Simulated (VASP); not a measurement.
# Fe3N (P6_322) in VASP: a series of runs

Aim: see how the results for Fe3N move with the level of theory and the settings. Levels: LDA, optB88-vdW. Tasks: single point.

All numbers are computed with VASP 6.6.1; they aren't measurements. Logs are shortened: lines on timing, memory, paths and dates and some standing lists are left out, and cuts for length are marked.

## Step 1: The crystal as given

Symmetry: P6_322, No. 182, hexagonal system. The conventional cell has a = 4.716 Å, b = 4.716 Å, c = 4.394 Å, α = 90.00°, β = 90.00°, γ = 120.00°. Fe (site symmetry 2) has 2 N at 1.92 Å as nearest neighbours. N (site symmetry 32) has 6 Fe at 1.92 Å as nearest neighbours.

## Step 2: Single point, LDA, collinear spin, ferromagnetic start

INCAR reads:

```
ALGO = Normal
EDIFF = 1E-7
ENCUT = 520
GGA = CA
ISIF = 2
ISMEAR = 0
ISPIN = 2
LASPH = T
LCHARG = F
LMAXMIX = 4
LORBIT = 11
LREAL = F
LWAVE = F
MAGMOM = 3 3 3 3 3 3 0 0
NBANDS = 43
NELM = 100
PREC = Accurate
SIGMA = 0.05
```

KPOINTS reads:

```
k-points
0
Gamma
  7 7 6
```

POSCAR reads:

```
Fe3N
1.0
    4.7160000000      0.0000000000      0.0000000000
   -2.3580000000      4.0841758042      0.0000000000
    0.0000000000      0.0000000000      4.3940000000
Fe N
6 2
Direct
    0.0000000000      0.3334500000      0.5000000000
    0.6665500000      0.6665500000      0.5000000000
    0.3334500000      0.0000000000      0.5000000000
    0.6665500000      0.0000000000      0.0000000000
    0.3334500000      0.3334500000      0.0000000000
    0.0000000000      0.6665500000      0.0000000000
    0.6666666667      0.3333333333      0.7500000000
    0.3333333333      0.6666666667      0.2500000000
```

Potentials or basis: VASP PAW LDA potentials, release 64 (Fe, N).

Started as:

```sh
> cat potpaw_LDA.64/Fe/POTCAR potpaw_LDA.64/N/POTCAR > POTCAR
> mpirun -np 1 vasp_std > vasp.out
```

OUTCAR:

```text
EDIFF = 1E-7
   ENCUT = 520
   GGA = CA
   ISIF = 2
   ISMEAR = 0
   ISPIN = 2
   LASPH = T
   LORBIT = 11
   LREAL = F
   NELM = 100
   PREC = Accurate

 ion  position               nearest neighbor table
   1  0.000  0.333  0.500-   7 1.92   8 1.92   6 2.70   6 2.70   4 2.70   4 2.70   5 2.70   5 2.70
                             3 2.72   3 2.72   2 2.72   2 2.72   2 2.72   3 2.72
   2  0.667  0.667  0.500-   7 1.92   8 1.92   5 2.70   5 2.70   4 2.70   4 2.70   6 2.70   6 2.70
                             3 2.72   3 2.72   1 2.72   1 2.72   1 2.72   3 2.72
   3  0.333  0.000  0.500-   8 1.92   7 1.92   4 2.70   4 2.70   6 2.70   5 2.70   5 2.70   6 2.70
                             2 2.72   1 2.72   2 2.72   1 2.72   1 2.72   2 2.72
   4  0.667  0.000  0.000-   7 1.92   8 1.92   3 2.70   3 2.70   1 2.70   1 2.70   2 2.70   2 2.70
                             6 2.72   5 2.72   5 2.72   6 2.72   6 2.72   5 2.72
   5  0.333  0.333  0.000-   8 1.92   7 1.92   2 2.70   2 2.70   3 2.70   3 2.70   1 2.70   1 2.70
                             4 2.72   4 2.72   6 2.72   6 2.72   6 2.72   4 2.72
   6  0.000  0.667  0.000-   8 1.92   7 1.92   1 2.70   1 2.70   3 2.70   3 2.70   2 2.70   2 2.70
                             4 2.72   4 2.72   5 2.72   5 2.72   5 2.72   4 2.72
   7  0.667  0.333  0.750-   4 1.92   1 1.92   3 1.92   6 1.92   2 1.92   5 1.92
   8  0.333  0.667  0.250-   3 1.92   6 1.92   4 1.92   1 1.92   5 1.92   2 1.92

  LATTYP: Found a hexagonal cell.
 ALAT       =     4.7160000000
 C/A-ratio  =     0.9317217981

  Lattice vectors:

 A1 = (   4.7160000000,   0.0000000000,   0.0000000000)
 A2 = (  -2.3580000000,   4.0841758042,   0.0000000000)
 A3 = (   0.0000000000,   0.0000000000,   4.3940000000)

Analysis of symmetry for initial positions (statically):
=====================================================================
 Subroutine PRICEL returns:
 Original cell was already a primitive cell.

 Routine SETGRP: Setting up the symmetry group for a
 hexagonal supercell.

 Subroutine GETGRP returns: Found 12 space group operations
 (whereof  6 operations were pure point group operations)
 out of a pool of 24 trial point group operations.

The static configuration has the point symmetry D_3 .
 The point group associated with its full space group is D_6 .

Analysis of symmetry for dynamics (positions and initial velocities):
=====================================================================
 Subroutine PRICEL returns:
 Original cell was already a primitive cell.

 Routine SETGRP: Setting up the symmetry group for a
 hexagonal supercell.

 Subroutine GETGRP returns: Found 12 space group operations
 (whereof  6 operations were pure point group operations)
 out of a pool of 24 trial point group operations.

The dynamic configuration has the point symmetry D_3 .
 The point group associated with its full space group is D_6 .

Analysis of structural, dynamic, and magnetic symmetry:
[... 178 lines left out ...]
 fundamental gap:      0.0151372025
 Fermi energy:         5.9445017214

 spin component 1

 k-point     1 :       0.0000    0.0000    0.0000
  band No.  band energies     occupation
      1     -11.1473      1.00000
      2      -9.9690      1.00000
      3      -1.8466      1.00000
      4      -1.0981      1.00000
      5      -1.0981      1.00000
      6      -0.8959      1.00000
[... 1045 lines left out ...]
     40       9.2400      0.00000
     41       9.8014      0.00000

 [... further k-points ...]

 spin component 2

 k-point     1 :       0.0000    0.0000    0.0000
  band No.  band energies     occupation
      1     -11.0710      1.00000
      2      -9.9234      1.00000
      3      -1.4258      1.00000
      4      -0.6429      1.00000
      5      -0.6429      1.00000
      6      -0.5640      1.00000
[... 1045 lines left out ...]
     40      10.2398      0.00000
     41      10.5696      0.00000

 [... further k-points ...]

 [bands above 41 left out]

------------------------ aborting loop because EDIFF is reached ----------------------------------------

  FORCE on cell =-STRESS in cart. coord.  units (eV):
  Direction    XX          YY          ZZ          XY          YZ          ZX
  --------------------------------------------------------------------------------------
  -------------------------------------------------------------------------------------
  Total      -13.2558130    -13.2558130    -13.2124910      0.0000000      0.0000000      0.0000000
  in kB     -250.9450731   -250.9450731   -250.1249470      0.0000000      0.0000000      0.0000000
  external PRESSURE =    -250.6716978 kB  Pullay stress =       0.0000000 kB

 VOLUME and BASIS-vectors are now :
 -----------------------------------------------------------------------------
  energy-cutoff  :      520.00
  volume of cell :       84.63
      direct lattice vectors                 reciprocal lattice vectors
     4.716000000  0.000000000  0.000000000     0.212044105  0.122423721  0.000000000
    -2.358000000  4.084175804  0.000000000     0.000000000  0.244847442  0.000000000
     0.000000000  0.000000000  4.394000000     0.000000000  0.000000000  0.227583068

 POSITION                                       TOTAL-FORCE (eV/Angst)
 -----------------------------------------------------------------------------------
     -0.78628      1.36187      2.19700        -0.090526      0.156795      0.000000
      1.57172      2.72231      2.19700        -0.090526     -0.156795      0.000000
      1.57255      0.00000      2.19700         0.181052     -0.000000      0.000000
      3.14345      0.00000      0.00000        -0.181052     -0.000000      0.000000
      0.78628      1.36187      0.00000         0.090526      0.156795     -0.000000
     -1.57172      2.72231      0.00000         0.090526     -0.156795      0.000000
      2.35800      1.36139      3.29550         0.000000     -0.000000      0.000000
     -0.00000      2.72278      1.09850         0.000000     -0.000000      0.000000
 -----------------------------------------------------------------------------------
    total drift:                               -0.000000      0.000000     -0.000000

  FREE ENERGIE OF THE ION-ELECTRON SYSTEM (eV)
  ---------------------------------------------------
  free  energy   TOTEN  =       -74.4617136578 eV

  energy  without entropy=      -74.4548284855  energy(sigma->0) =      -74.45827107

 total charge

# of ion       s       p       d       tot
------------------------------------------
    1        0.408   0.539   6.329   7.276
    2        0.408   0.539   6.329   7.276
    3        0.408   0.539   6.329   7.276
    4        0.408   0.539   6.329   7.276
    5        0.408   0.539   6.329   7.276
    6        0.408   0.539   6.329   7.276
    7        1.235   2.451   0.000   3.686
    8        1.235   2.451   0.000   3.686
--------------------------------------------------
tot          4.919   8.134  37.975  51.029

 magnetization (x)

# of ion       s       p       d       tot
------------------------------------------
    1       -0.005  -0.009   2.009   1.995
    2       -0.005  -0.009   2.009   1.995
    3       -0.005  -0.009   2.009   1.995
    4       -0.005  -0.009   2.009   1.995
    5       -0.005  -0.009   2.009   1.995
    6       -0.005  -0.009   2.009   1.995
    7       -0.003  -0.058   0.000  -0.061
    8       -0.003  -0.058   0.000  -0.061
--------------------------------------------------
tot         -0.035  -0.169  12.054  11.851
```

OSZICAR:

```text
N       E                     dE             d eps       ncg     rms          rms(c)
DAV:   1     0.545127059414E+03    0.54513E+03   -0.24551E+04  5504   0.175E+03
DAV:   2    -0.258091591359E+01   -0.54771E+03   -0.51908E+03  5504   0.395E+02
DAV:   3    -0.803493477541E+02   -0.77768E+02   -0.69669E+02  7129   0.170E+02
DAV:   4    -0.855224781316E+02   -0.51731E+01   -0.49720E+01  8083   0.486E+01
DAV:   5    -0.855974150019E+02   -0.74937E-01   -0.74734E-01  7149   0.669E+00    0.375E+01
DAV:   6    -0.793320067799E+02    0.62654E+01   -0.10654E+02  7668   0.118E+02    0.243E+01
DAV:   7    -0.744722388573E+02    0.48598E+01   -0.20706E+01  7790   0.607E+01    0.116E+01
DAV:   8    -0.745898994969E+02   -0.11766E+00   -0.27897E+00  6525   0.844E+00    0.594E+00
DAV:   9    -0.744615059823E+02    0.12839E+00   -0.15353E-01  9347   0.424E+00    0.128E+00
DAV:  10    -0.744624926266E+02   -0.98664E-03   -0.62244E-02  6826   0.151E+00    0.303E-01
DAV:  11    -0.744617986806E+02    0.69395E-03   -0.26173E-03  6986   0.470E-01    0.211E-01
DAV:  12    -0.744617435902E+02    0.55090E-04   -0.10002E-03  7430   0.166E-01    0.958E-02
DAV:  13    -0.744617271020E+02    0.16488E-04   -0.77435E-05  7225   0.854E-02    0.552E-02
DAV:  14    -0.744617139045E+02    0.13197E-04   -0.48214E-05  8004   0.344E-02    0.157E-02
DAV:  15    -0.744617137265E+02    0.17796E-06   -0.77171E-06  8155   0.263E-02    0.449E-03
DAV:  16    -0.744617136578E+02    0.68728E-07   -0.65536E-07  5085   0.865E-03
   1 F= -.74461714E+02 E0= -.74458271E+02  d E =-.688517E-02  mag=    11.8962
```

It took 2.8 min on 1 thread of Intel Xeon 6975P-C (Granite Rapids), shared host; peak memory 0.28 GiB.

Results:

```
Free energy                                           : -74.4617 eV
Pressure                                              : -25.1 GPa
Largest force                                         : 0.181 eV/Å
Band gap on the k mesh                                : none (metal or under the smearing width)
Net moment                                            : 11.90 μB per cell
Site moments                                          : Fe +2.00; N -0.06 μB
Valence electrons inside the program's atomic spheres : Fe 7.28; N 3.69
```

Forces on the atoms (eV/Å):
```
Fe  -0.091  0.157  0.000
Fe  -0.091 -0.157  0.000
Fe   0.181  0.000  0.000
Fe  -0.181  0.000  0.000
Fe   0.091  0.157  0.000
Fe   0.091 -0.157  0.000
N    0.000  0.000  0.000
N    0.000  0.000  0.000
```

Stress tensor (GPa, compression positive):
```
-25.09   0.00   0.00
  0.00 -25.09   0.00
  0.00   0.00 -25.01
```

Levels at points of the mesh, in eV from the Fermi level:
Spin up:
```
           k point  band 33  band 34  band 35  band 36  band 37  band 38
(0.00, 0.00, 0.00)    -0.11    -0.11     0.66     0.93     0.93     0.98
(0.00, 0.00, 0.50)    -0.67    -0.67     0.62     0.62     1.23     1.23
```
Spin down:
```csv
k point,band 21,band 22,band 23,band 24,band 25,band 26
"(0.00, 0.00, 0.00)",-0.60,-0.60,-0.25,-0.25,-0.08,-0.08
"(0.00, 0.00, 0.50)",-0.91,-0.91,0.13,0.13,0.22,0.22
```

Caveat: so large a pressure means that the cell lies far from this level's equilibrium, or that cutoff or potentials fall short; only a ferromagnetic start was run, and an antiferromagnetic order may lie lower in energy. With open d or f shells a metallic result of LDA can be an artefact of self-interaction; +U or a hybrid may open a gap.

## Step 3: Single point, LDA, collinear spin, ferromagnetic start

run.py reads:

```python
from ase.calculators.vasp import Vasp
from ase.dft.bandgap import bandgap
from ase.io import read

atoms = read('Fe3N.cif', primitive_cell=True, subtrans_included=False)
atoms.set_initial_magnetic_moments([3.0, 3.0, 3.0, 3.0, 3.0, 3.0, 0.0, 0.0])
calc = Vasp(
    directory='calc',
    xc='lda',
    pp='LDA',
    setups='recommended',
    prec='Accurate',
    encut=520,
    ediff=1e-06,
    ismear=0,
    sigma=0.05,
    lreal=False,
    lasph=True,
    nelm=150,
    algo='Normal',
    isif=2,
    lwave=False,
    lcharg=True,
    ispin=2,
    lorbit=11,
    lmaxmix=4,
    lelf=True,
    lvhar=True,
    kpts=[7, 7, 6],
    gamma=True,
)
atoms.calc = calc

print('energy (eV):', atoms.get_potential_energy())
print('free energy (eV):', atoms.get_potential_energy(force_consistent=True))
print('forces (eV/A):')
print(atoms.get_forces())
print('stress (eV/A^3, Voigt):', atoms.get_stress())
print('Fermi level (eV):', calc.get_fermi_level())
print('moment (muB):', atoms.get_magnetic_moment())
print('site moments (muB):', atoms.get_magnetic_moments())
gap, top, bottom = bandgap(calc)
print('band gap (eV):', gap, 'from (spin, k, band)', top, 'to', bottom)
```

Fe3N.cif reads:

```cif
data_Fe3N
_cell_length_a 4.71600000
_cell_length_b 4.71600000
_cell_length_c 4.39400000
_cell_angle_alpha 90.00000000
_cell_angle_beta 90.00000000
_cell_angle_gamma 120.00000000
_space_group_name_H-M_alt 'P6_322'
_space_group_name_Hall 'P 6c 2c'
_space_group_IT_number 182
loop_
_space_group_symop_operation_xyz
'x,y,z'
'x-y,x,z+1/2'
'-y,x-y,z'
'-x,-y,z+1/2'
'-x+y,-x,z'
'y,-x+y,z+1/2'
'-y,-x,-z+1/2'
'-x,-x+y,-z'
'-x+y,y,-z+1/2'
'y,x,-z'
'x,x-y,-z+1/2'
'x-y,-y,-z'
loop_
_atom_site_label
_atom_site_type_symbol
_atom_site_symmetry_multiplicity
_atom_site_Wyckoff_symbol
_atom_site_fract_x
_atom_site_fract_y
_atom_site_fract_z
_atom_site_occupancy
Fe1 Fe 6 g 0.0000000000 0.3334500001 0.5000000000 1
N1 N 2 c 0.6666666667 0.3333333333 0.7500000000 1
```

Potentials or basis: VASP PAW LDA potentials, release 64 (Fe, N).

Started as:

```sh
> python run.py
```

It took 2.5 min on 1 thread of Intel Xeon 6975P-C (Granite Rapids), shared host; peak memory 0.28 GiB.

The run converged. Its results:

- Free energy: -74.4617 eV
- Pressure: -25.0 GPa
- Largest force: 0.181 eV/Å
- Band gap on the k mesh: none (metal or under the smearing width)
- Net moment: 11.89 μB per cell
- Site moments: Fe +2.00; N -0.06 μB
- Valence electrons inside the program's atomic spheres: Fe 7.28; N 3.69

Forces on the atoms (eV/Å):
```
Fe  -0.091  0.157  0.000
Fe  -0.181  0.000  0.000
Fe  -0.091 -0.157  0.000
Fe   0.091 -0.157  0.000
Fe   0.181  0.000  0.000
Fe   0.091  0.157  0.000
N    0.000  0.000  0.000
N    0.000  0.000  0.000
```

Stress tensor (GPa, compression positive):
```
-25.06   0.00   0.00
  0.00 -25.06   0.00
  0.00   0.00 -24.98
```

Levels at points of the mesh, in eV from the Fermi level:
Spin up:
```
           k point  band 32  band 33  band 34  band 35  band 36  band 37  band 38  band 39
(0.00, 0.00, 0.00)    -0.94    -0.11    -0.11     0.66     0.93     0.93     0.98     1.30
(0.00, 0.00, 0.50)    -1.10    -0.67    -0.67     0.62     0.62     1.23     1.23     2.09
```
Spin down:
```
           k point  band 21  band 22  band 23  band 24  band 25  band 26
(0.00, 0.00, 0.00)    -0.60    -0.60    -0.25    -0.25    -0.08    -0.08
(0.00, 0.00, 0.50)    -0.91    -0.91     0.13     0.13     0.22     0.22
```

Caveat: so large a pressure means that the cell lies far from this level's equilibrium, or that cutoff or potentials fall short; only a ferromagnetic start was run, and an antiferromagnetic order may lie lower in energy. With open d or f shells a metallic result of LDA can be an artefact of self-interaction; +U or a hybrid may open a gap.

[end of part 1 of 2]
